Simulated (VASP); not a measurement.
# WS2 (R3m) in VASP: further runs

Runs on WS2. Level: PBEsol+D3(BJ). Tasks: relaxation of cell and atoms.

Program: VASP 6.6.1. These are calculated values, not measurements. Logs are shortened: lines on timing, memory, paths and dates and some standing lists are left out, and cuts for length are marked.

### Step 1. Starting point

Symmetry: R3m, No. 160, trigonal system. Conventional cell: a = 3.158 Å, b = 3.158 Å, c = 18.490 Å, α = 90.00°, β = 90.00°, γ = 120.00°. Around W (site symmetry 3m) lie 6 S at 2.39 to 2.42 Å. S (site symmetry 3m) is surrounded by 3 W at 2.39 Å. S (site symmetry 3m) has 3 W at 2.42 Å as nearest neighbours.

Measurements of this composition are mostly on another form, of space group No. 194.

### Step 2. Relaxation of cell and atoms, PBEsol+D3(BJ)

INCAR

```
ALGO     = Fast           # electronic algorithm
EDIFF    = 1E-7           # SCF threshold, eV
EDIFFG   = -0.002         # ionic threshold
ENCUT    = 520            # plane-wave cutoff, eV
GGA      = PS             # functional
IBRION   = 2              # ionic algorithm
ISIF     = 3              # what is computed and relaxed
ISMEAR   = 0              # smearing method
IVDW     = 12             # dispersion correction
LASPH    = T              # aspherical terms in the spheres
LCHARG   = F              # write CHGCAR
LREAL    = F              # projectors in reciprocal space
LWAVE    = F              # write WAVECAR
NELM     = 100            # most SCF steps
NSW      = 80             # ionic steps
PREC     = Accurate       # precision mode
SIGMA    = 0.02           # smearing width, eV
```

KPOINTS

```
k-points
0
Gamma
  9 9 9
```

POSCAR

```
WS2
1.0
    1.5790000000      0.9116360800      6.1633333300
   -1.5790000000      0.9116360800      6.1633333300
    0.0000000000     -1.8232721500      6.1633333300
W S
1 2
Direct
    0.0000000000      0.0000000000      0.0000000000
    0.2497000000      0.2497000000      0.2497000000
    0.4190000000      0.4190000000      0.4190000000
```

Potentials or basis: VASP PAW PBE potentials, release 64 (W_sv, S).

The run is started by

```console
$ cat potpaw_PBE.64/W_sv/POTCAR potpaw_PBE.64/S/POTCAR > POTCAR
$ mpirun -np 1 vasp_std > vasp.out
```

OUTCAR:

```text
EDIFF = 1E-7
   EDIFFG = -0.002
   ENCUT = 520
   GGA = PS
   IBRION = 2
   ISIF = 3
   ISMEAR = 0
   IVDW = 12
   LASPH = T
   LREAL = F
   NELM = 100
   NSW = 80
   PREC = Accurate
 IVDW          = 12

 ion  position               nearest neighbor table
   1  0.000  0.000  0.000-   2 2.39   2 2.39   2 2.39   3 2.42   3 2.42   3 2.42
   2  0.250  0.250  0.250-   1 2.39   1 2.39   1 2.39
   3  0.419  0.419  0.419-   1 2.42   1 2.42   1 2.42

  LATTYP: Found a trigonal (rhomboedric) cell.
 ALAT       =     6.4273633069
 COS(alpha) =     0.8792940833

  Lattice vectors:

 A1 = (   1.5790000000,   0.9116360800,   6.1633333300)
 A2 = (  -1.5790000000,   0.9116360800,   6.1633333300)
 A3 = (   0.0000000000,  -1.8232721500,   6.1633333300)

Analysis of symmetry for initial positions (statically):
=====================================================================
 Subroutine PRICEL returns:
 Original cell was already a primitive cell.

 Routine SETGRP: Setting up the symmetry group for a
 trigonal (rhombohedral) supercell.

 Subroutine GETGRP returns: Found  6 space group operations
 (whereof  6 operations were pure point group operations)
 out of a pool of 12 trial point group operations.

The static configuration has the point symmetry C_3v.

Analysis of symmetry for dynamics (positions and initial velocities):
=====================================================================
 Subroutine PRICEL returns:
 Original cell was already a primitive cell.

 Routine SETGRP: Setting up the symmetry group for a
 trigonal (rhombohedral) supercell.

 Subroutine GETGRP returns: Found  6 space group operations
 (whereof  6 operations were pure point group operations)
 out of a pool of 12 trial point group operations.

The dynamic configuration has the point symmetry C_3v.

 Subroutine INISYM returns: Found  6 space group operations
 (whereof  6 operations are pure point group operations),
 and found     1 'primitive' translations

----------------------------------------------------------------------------------------

                                     Primitive cell

  volume of cell :      53.2317

  direct lattice vectors                    reciprocal lattice vectors
     1.579000000  0.911636080  6.163333330     0.316656111  0.182821491  0.054083288
    -1.579000000  0.911636080  6.163333330    -0.316656111  0.182821491  0.054083288
     0.000000000 -1.823272150  6.163333330     0.000000000 -0.365642982  0.054083288

  length of vectors
     6.427363307  6.427363307  6.427363306     0.369621147  0.369621147  0.369621147

  position of ions in fractional coordinates (direct lattice)
     0.000000000  0.000000000  0.000000000
     0.249700000  0.249700000  0.249700000
     0.419000000  0.419000000  0.419000000

  ion indices of the primitive-cell ions
[... 81 lines left out ...]
   NFREE  =      1    steps in history (QN), initial steepest desc. (CG)
   ISIF   =      3    stress and relaxation
   ISYM   =      2    0-nonsym 1-usesym 2-fastsym
   POTIM  = 0.5000    time-step for ionic-motion
   TEBEG  =    0.0;   TEEND  =   0.0 temperature during run
   PSTRESS=    0.0 pullay stress
   NELECT =      26.0000    total number of electrons
   NUPDOWN=      -1.0000    fix difference up-down
   EMIN   =  10.00;   EMAX   =-10.00  energy-range for DOS
   EFERMI =   0.00;   METHOD = LEGACY
   ISMEAR =     0;   SIGMA  =   0.02  broadening in eV -4-tet -1-fermi 0-gaus
   EFERMI_NEDOS =   21; number of points for ismear=-14 and -15
   IALGO  =     68    algorithm
   IMIX   =      4    mixing-type and parameters
     AMIX     =   0.40;   BMIX     =  1.00
     AMIX_MAG =   1.60;   BMIX_MAG =  1.00
  volume/ion in A,a.u.               =      17.74       119.74
  Fermi-wavevector in a.u.,A,eV,Ry     =   1.289266  2.436359 22.615687  1.662206
  Thomas-Fermi vector in A             =   2.421169
   LORBIT       =      0    0 simple, 1 ext, 2 COOP (PROOUT), +10 PAW based schemes
   GGA     = PS    functional components
   LHFCALC =     F    Hartree Fock is set to
   AEXX    =    0.0000 exact exchange contribution
   IVDW    =    12    specifies the selected vdW correction
   LEPSILON=     F    determine dielectric tensor
   LRPA    =     F    only Hartree local field effects (RPA)
 conjugate gradient relaxation of ions
 non-spin polarized calculation
 RMM-DIIS sequential band-by-band and
 Gauss-broadening in eV      SIGMA  =   0.02
  energy-cutoff  :      520.00
  volume of cell :       53.23
 maximum number of plane-waves:      1448
   NGX = 23   NGY = 23   NGZ = 23

--------------------------------------- Ionic step        1  -------------------------------------------

 number of electron      26.0000001 magnetization

 Free energy of the ion-electron system (eV)
  ---------------------------------------------------
  ext. energy  EPLUGINS =         0.00000000
  ---------------------------------------------------
  free energy    TOTEN  =       -25.26314505 eV

  energy without entropy =      -25.26314505  energy(sigma->0) =      -25.26314505

------------------------ aborting loop because EDIFF is reached ----------------------------------------

 Edisp (eV)   -1.15354

 E8    (eV) :    -0.7476
[... 108 lines left out ...]
  FREE ENERGIE OF THE ION-ELECTRON SYSTEM (eV)
  ---------------------------------------------------
  free  energy   TOTEN  =       -26.4389608165 eV

  energy  without entropy=      -26.4389608165  energy(sigma->0) =      -26.43896082

[... ionic steps 4 to 15 ...]

--------------------------------------- Ionic step       16  -------------------------------------------

 number of electron      26.0000000 magnetization

------------------------ aborting loop because EDIFF is reached ----------------------------------------
[... 77 lines left out ...]
--------------------------------------- Ionic step       18  -------------------------------------------

 number of electron      26.0000000 magnetization

 Free energy of the ion-electron system (eV)
  ---------------------------------------------------
  ext. energy  EPLUGINS =         0.00000000
  ---------------------------------------------------
  free energy    TOTEN  =       -25.21911840 eV

  energy without entropy =      -25.21911840  energy(sigma->0) =      -25.21911840

 E-fermi :   8.8126     XC(G=0): -11.6115

 val. band max:        8.5876971660   @ k =   0.4444   0.4444   0.4444
 cond. band min:       9.4423860667   @ k =  -0.2222   0.1111   0.0000
 fundamental gap:      0.8546889007
 Fermi energy:         8.8125873339

 k-point     1 :       0.0000    0.0000    0.0000
  band No.  band energies     occupation
      1     -66.1303      2.00000
      2     -30.4371      2.00000
      3     -30.2102      2.00000
      4     -30.2102      2.00000
      5      -7.5555      2.00000
      6      -5.2275      2.00000
[... 457 lines left out ...]
      4     -30.3045      2.00000
      5      -5.0496      2.00000
      6      -4.8496      2.00000
[... 9 lines left out ...]
     16      11.6536      0.00000
     17      12.9874      0.00000

 [... further k-points ...]

------------------------ aborting loop because EDIFF is reached ----------------------------------------

 Edisp (eV)   -1.25331

 E8    (eV) :    -0.8133
[... 26 lines left out ...]
  FREE ENERGIE OF THE ION-ELECTRON SYSTEM (eV)
  ---------------------------------------------------
  free  energy   TOTEN  =       -26.4724285916 eV

  energy  without entropy=      -26.4724285916  energy(sigma->0) =      -26.47242859

 reached required accuracy - stopping structural energy minimisation
```

OSZICAR:

```text
N       E                     dE             d eps       ncg     rms          rms(c)
DAV:   1     0.195330714020E+03    0.19533E+03   -0.13276E+04  2890   0.151E+03
DAV:   2    -0.170883137103E+02   -0.21242E+03   -0.20904E+03  3568   0.380E+02
[... 212 lines left out ...]
RMM:   7    -0.252192285185E+02   -0.80104E-08   -0.17223E-07  1837   0.378E-03
  17 F= -.26472428E+02 E0= -.26472428E+02  d E =-.915070E-05
       N       E                     dE             d eps       ncg     rms          rms(c)
DAV:   1    -0.252191195527E+02    0.10896E-03   -0.68660E-05  3423   0.116E-01    0.144E-02
RMM:   2    -0.252191186349E+02    0.91781E-06   -0.61890E-06  3205   0.233E-02    0.472E-03
RMM:   3    -0.252191183708E+02    0.26404E-06   -0.13418E-06  3020   0.975E-03    0.174E-03
RMM:   4    -0.252191184016E+02   -0.30738E-07   -0.27731E-07  2028   0.435E-03
  18 F= -.26472429E+02 E0= -.26472429E+02  d E =-.954027E-05
```

It took 33 min on 1 thread of Intel Xeon Platinum 8488C (Sapphire Rapids), shared host; peak memory 0.44 GiB.

What came out:

| Item | Value |
| --- | --- |
| Free energy | -26.4724 eV |
| Relaxed volume | 16.43 Å³/atom |
| Relaxed cell | a = 6.114 Å, b = 6.114 Å, c = 6.114 Å, α = 29.58°, β = 29.58°, γ = 29.58° |
| Space group after relaxing (to 0.05 Å) | R3m (No. 160) |
| Energy gained by relaxing | 18.6 meV/atom |
| Ionic steps | 18 |
| Pressure after relaxing | 0.0 GPa |
| Band gap on the k mesh | 0.85 eV, indirect (least direct gap 2.03 eV) |
| Dispersion energy per atom | -0.418 eV |

Step by step:
```csv
step,energy change (eV),largest force (eV/Å),pressure (GPa),volume (Å³)
1,0.0000,0.6022,-4.09,53.23
2,0.0441,1.7145,8.44,49.82
3,-0.0223,0.4495,0.11,51.94
4,-0.0297,0.2910,-0.73,51.60
5,-0.0297,0.2725,-0.70,51.62
6,-0.0368,0.0797,-0.09,50.98
7,-0.0390,0.2643,0.55,50.39
8,-0.0440,0.2326,0.46,50.15
9,-0.0538,0.1379,0.32,49.42
10,-0.0408,0.1544,0.67,47.95
11,-0.0551,0.1049,0.51,49.12
12,-0.0552,0.0940,0.51,49.04
13,-0.0556,0.0652,-0.26,49.31
14,-0.0556,0.0435,-0.09,49.25
15,-0.0557,0.0202,0.05,49.27
16,-0.0557,0.0209,0.05,49.27
17,-0.0557,0.0038,-0.01,49.29
18,-0.0557,0.0016,0.00,49.29
```

Final structure:
```yaml
crystal:
  lattice:
    - [1.56055, 0.90098, 5.84233]
    - [-1.56055, 0.90098, 5.84233]
    - [0.00000, -1.80197, 5.84233]
  atoms:
    - { symbol: W, position: [0.00064, 0.00064, 0.00064] }
    - { symbol: S, position: [0.24449, 0.24449, 0.24449] }
    - { symbol: S, position: [0.42357, 0.42357, 0.42357] }
```

Caveat: the PAW data sets were made with another functional, which shifts forces and pressure a little; spin-orbit coupling is left out, which moves the levels of the heavy elements; an odd mesh through Γ misses points on the zone boundary, where band edges often lie. A hybrid or GW would open this gap; PBEsol tends to underestimate it.

### Step 3. Relaxation of cell and atoms, PBEsol+D3(BJ)

This run uses another cell than the first one, of 16.43 Å³/atom, 0.926 times its volume.

INCAR is that of step 2.

KPOINTS is that of step 2.

POSCAR

```
WS2                                     
1.0
    1.5605481101      0.9009828762      5.8423334456
   -1.5605481101      0.9009828762      5.8423334456
    0.0000000000     -1.8019657429      5.8423334457
  W               S             
     1     2
Direct
     0.0006380172321933    0.0006380172321933    0.0006380172322922
     0.2444904363906770    0.2444904363906770    0.2444904363908219
     0.4235715463771237    0.4235715463771237    0.4235715463768799
```

Potentials or basis: VASP PAW PBE potentials, release 64 (W_sv, S).

The run is started by

```console
$ cat potpaw_PBE.64/W_sv/POTCAR potpaw_PBE.64/S/POTCAR > POTCAR
$ mpirun -np 1 vasp_std > vasp.out
```

OUTCAR:

```text
EDIFF = 1E-7
   EDIFFG = -0.002
   ENCUT = 520
   GGA = PS
   IBRION = 2
   ISIF = 3
   ISMEAR = 0
   IVDW = 12
   LASPH = T
   LREAL = F
   NELM = 100
   NSW = 80
   PREC = Accurate
 IVDW          = 12

 ion  position               nearest neighbor table
   1  0.001  0.001  0.001-   2 2.39   2 2.39   2 2.39   3 2.39   3 2.39   3 2.39
   2  0.244  0.244  0.244-   1 2.39   1 2.39   1 2.39
   3  0.424  0.424  0.424-   1 2.39   1 2.39   1 2.39

  LATTYP: Found a trigonal (rhomboedric) cell.
 ALAT       =     6.1139136923
 COS(alpha) =     0.8696996106

  Lattice vectors:

 A1 = (   1.5605481101,   0.9009828762,   5.8423334456)
 A2 = (  -1.5605481101,   0.9009828762,   5.8423334456)
 A3 = (   0.0000000000,  -1.8019657429,   5.8423334457)

Analysis of symmetry for initial positions (statically):
=====================================================================
 Subroutine PRICEL returns:
 Original cell was already a primitive cell.

 Routine SETGRP: Setting up the symmetry group for a
 trigonal (rhombohedral) supercell.

 Subroutine GETGRP returns: Found  6 space group operations
[... 173 lines left out ...]
 val. band max:        8.5878190376   @ k =   0.4444   0.4444   0.4444
 cond. band min:       9.4424934708   @ k =  -0.2222   0.1111   0.0000
 fundamental gap:      0.8546744332
 Fermi energy:         8.8340355668

 k-point     1 :       0.0000    0.0000    0.0000
  band No.  band energies     occupation
      1     -66.1303      2.00000
      2     -30.4370      2.00000
      3     -30.2102      2.00000
      4     -30.2102      2.00000
      5      -7.5556      2.00000
      6      -5.2276      2.00000
[... 457 lines left out ...]
      4     -30.3045      2.00000
      5      -5.0497      2.00000
      6      -4.8497      2.00000
[... 9 lines left out ...]
     16      11.6646      0.00000
     17      13.1169      0.00000

 [... further k-points ...]

------------------------ aborting loop because EDIFF is reached ----------------------------------------

 Edisp (eV)   -1.25331

 E8    (eV) :    -0.8133

  FORCE on cell =-STRESS in cart. coord.  units (eV):
  Direction    XX          YY          ZZ          XY          YZ          ZX
  --------------------------------------------------------------------------------------
  -------------------------------------------------------------------------------------
  Total      -0.00491    -0.00491    -0.00176     0.00000    -0.00000     0.00000
  in kB      -0.15960    -0.15960    -0.05714     0.00000    -0.00000     0.00000
  external pressure =       -0.13 kB  Pullay stress =        0.00 kB

 VOLUME and BASIS-vectors are now :
 -----------------------------------------------------------------------------
  energy-cutoff  :      520.00
  volume of cell :       49.29
      direct lattice vectors                 reciprocal lattice vectors
     1.560548110  0.900982876  5.842333446     0.320400247  0.184983169  0.057054828
    -1.560548110  0.900982876  5.842333446    -0.320400247  0.184983169  0.057054828
     0.000000000 -1.801965743  5.842333446     0.000000000 -0.369966337  0.057054829

 POSITION                                       TOTAL-FORCE (eV/Angst)
 -----------------------------------------------------------------------------------
      0.00000      0.00000      0.01118         0.000000     -0.000000     -0.000638
      0.00000      0.00000      4.28518         0.000000      0.000000      0.001065
      0.00000      0.00000      7.42394         0.000000     -0.000000     -0.000427
 -----------------------------------------------------------------------------------
    total drift:                                0.000000      0.000000     -0.000057

  FREE ENERGIE OF THE ION-ELECTRON SYSTEM (eV)
  ---------------------------------------------------
  free  energy   TOTEN  =       -26.4707535346 eV

  energy  without entropy=      -26.4707535346  energy(sigma->0) =      -26.47075353

 reached required accuracy - stopping structural energy minimisation
```

OSZICAR:

```text
N       E                     dE             d eps       ncg     rms          rms(c)
DAV:   1     0.195180251492E+03    0.19518E+03   -0.13491E+04  2890   0.154E+03
DAV:   2    -0.174196637909E+02   -0.21260E+03   -0.20934E+03  3578   0.385E+02
DAV:   3    -0.263212492215E+02   -0.89016E+01   -0.88266E+01  3633   0.733E+01
DAV:   4    -0.264471340312E+02   -0.12588E+00   -0.12562E+00  3722   0.916E+00
DAV:   5    -0.264489922243E+02   -0.18582E-02   -0.18578E-02  3804   0.116E+00    0.291E+01
RMM:   6    -0.253521705906E+02    0.10968E+01   -0.31514E+00  3164   0.125E+01    0.123E+01
RMM:   7    -0.252110355671E+02    0.14114E+00   -0.76165E-01  3217   0.509E+00    0.496E+00
RMM:   8    -0.252240214700E+02   -0.12986E-01   -0.32928E-01  3221   0.340E+00    0.105E+00
RMM:   9    -0.252169876373E+02    0.70338E-02   -0.58175E-02  2998   0.187E+00    0.634E-01
RMM:  10    -0.252173720307E+02   -0.38439E-03   -0.94398E-03  3201   0.669E-01    0.806E-02
RMM:  11    -0.252174383470E+02   -0.66316E-04   -0.15090E-03  3320   0.300E-01    0.593E-02
RMM:  12    -0.252174480324E+02   -0.96853E-05   -0.20815E-04  3399   0.125E-01    0.261E-02
RMM:  13    -0.252174440560E+02    0.39764E-05   -0.41857E-05  3298   0.593E-02    0.210E-02
RMM:  14    -0.252174431393E+02    0.91673E-06   -0.15909E-05  3033   0.272E-02    0.768E-03
RMM:  15    -0.252174432832E+02   -0.14397E-06   -0.26247E-06  3051   0.146E-02    0.263E-03
RMM:  16    -0.252174433445E+02   -0.61321E-07   -0.73472E-07  2928   0.687E-03
   1 F= -.26470754E+02 E0= -.26470754E+02  d E =-.264708E+02
```

Run time: 2.6 min. Hardware: 1 thread of Intel Xeon Platinum 8488C (Sapphire Rapids), shared host; peak memory 0.36 GiB.

Results:

```yaml
Free_energy: -26.4708 eV
Pressure_after_relaxing: 0.0 GPa
Band_gap_on_the_k_mesh: 0.85 eV, indirect (least direct gap 2.03 eV)
Dispersion_energy_per_atom: -0.418 eV
```

Final structure:
```
W S
1.0
     1.56055    0.90098    5.84233
    -1.56055    0.90098    5.84233
     0.00000   -1.80197    5.84233
W S
1 2
Cartesian
  0.0000 0.0000 0.0112
  0.0000 0.0000 4.2852
  0.0000 0.0000 7.4239
```

Caveat: the relaxation stopped at its first step, so nothing moved; the PAW data sets were made with another functional, which shifts forces and pressure a little; spin-orbit coupling is left out, which moves the levels of the heavy elements; an odd mesh through Γ misses points on the zone boundary, where band edges often lie.
